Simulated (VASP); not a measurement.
A calculation with VASP 6.6.1 of MgCd3 (native input, structure from a POSCAR):

Contents of INCAR:

```
PREC = Accurate
ENCUT = 520
EDIFF = 1E-6
ISMEAR = 0
SIGMA = 0.02
LREAL = False
LASPH = True
NELM = 80
ALGO = Fast
ISIF = 2
LWAVE = False
LCHARG = True
GGA = PS
LELF = True
LVHAR = True
NBANDS = 54
```

File KPOINTS:

```
regular mesh
0
Gamma
  5 5 5
```

File POSCAR:

```
MgCd3
6.2335
    1.000000000000      0.000000000000      0.000000000000
   -0.500000000000      0.866025403786      0.000000000000
    0.000000000000      0.000000000000      0.809320606401
Cd Mg
6 2
Direct
    0.6659999999      0.8330000000      0.7500000000
    0.8330000000      0.1670000001      0.2500000000
    0.1670000001      0.3340000001      0.7500000000
    0.3340000001      0.1670000001      0.2500000000
    0.1670000001      0.8330000000      0.7500000000
    0.8330000000      0.6659999999      0.2500000000
    0.6666666667      0.3333333333      0.7500000000
    0.3333333333      0.6666666667      0.2500000000
```

Potentials or basis: VASP PAW PBE potentials, release 64 (Cd, Mg_pv).

Run with:

```bash
$ cat potpaw_PBE.64/Cd/POTCAR potpaw_PBE.64/Mg_pv/POTCAR > POTCAR
$ mpirun -np 1 vasp_std > vasp.out
```

Write the same calculation in another form: ASE script, structure typed inline.

As run:

The input run.py:

```python
from ase import Atoms
from ase.calculators.vasp import Vasp
from ase.dft.bandgap import bandgap

atoms = Atoms(
    ['Cd', 'Cd', 'Cd', 'Cd', 'Cd', 'Cd', 'Mg', 'Mg'],
    cell=[[6.2335, 0.0, 0.0], [-3.11675, 5.3983693545, 0.0], [0.0, 0.0, 5.0449]],
    scaled_positions=[[0.6659999999, 0.833, 0.75], [0.833, 0.1670000001, 0.25], [0.1670000001, 0.3340000001, 0.75], [0.3340000001, 0.1670000001, 0.25], [0.1670000001, 0.833, 0.75], [0.833, 0.6659999999, 0.25], [0.6666666667, 0.3333333333, 0.75], [0.3333333333, 0.6666666667, 0.25]],
    pbc=True,
)
calc = Vasp(
    directory='calc',
    xc='pbesol',
    pp='PBE',
    setups='materialsproject',
    prec='Accurate',
    encut=520,
    ediff=1e-07,
    ismear=0,
    sigma=0.02,
    lreal=False,
    lasph=True,
    nelm=100,
    algo='Fast',
    isif=2,
    lwave=False,
    lcharg=False,
    kpts=[5, 5, 5],
    gamma=True,
)
atoms.calc = calc

print('energy (eV):', atoms.get_potential_energy())
print('free energy (eV):', atoms.get_potential_energy(force_consistent=True))
print('forces (eV/A):')
print(atoms.get_forces())
print('stress (eV/A^3, Voigt):', atoms.get_stress())
print('Fermi level (eV):', calc.get_fermi_level())
gap, top, bottom = bandgap(calc)
print('band gap (eV):', gap, 'from (spin, k, band)', top, 'to', bottom)
```

Potentials or basis: VASP PAW PBE potentials, release 64 (Cd, Mg_pv).

The run is started by

```console
$ python run.py
```

Both were run:

|  | native input, structure from a POSCAR | ASE script, structure typed inline |
| --- | --- | --- |
| Pressure | -1.7 GPa | -1.7 GPa |
| Largest force | 0.015 eV/Å | 0.015 eV/Å |
| Band gap on the k mesh | none (metal or under the smearing width) | none (metal or under the smearing width) |

Keys that steer only the numerical path or the files written may differ.

Caveat: the PAW data sets were made with another functional, which shifts forces and pressure a little.

Timing: of two timed runs behind this (PBEsol single point; inputs of 8 atoms), the shorter took 61 s of wall time and the longer 68 s, on one MPI rank of Intel Xeon 6975P-C (Granite Rapids). The hosts were shared with other jobs.
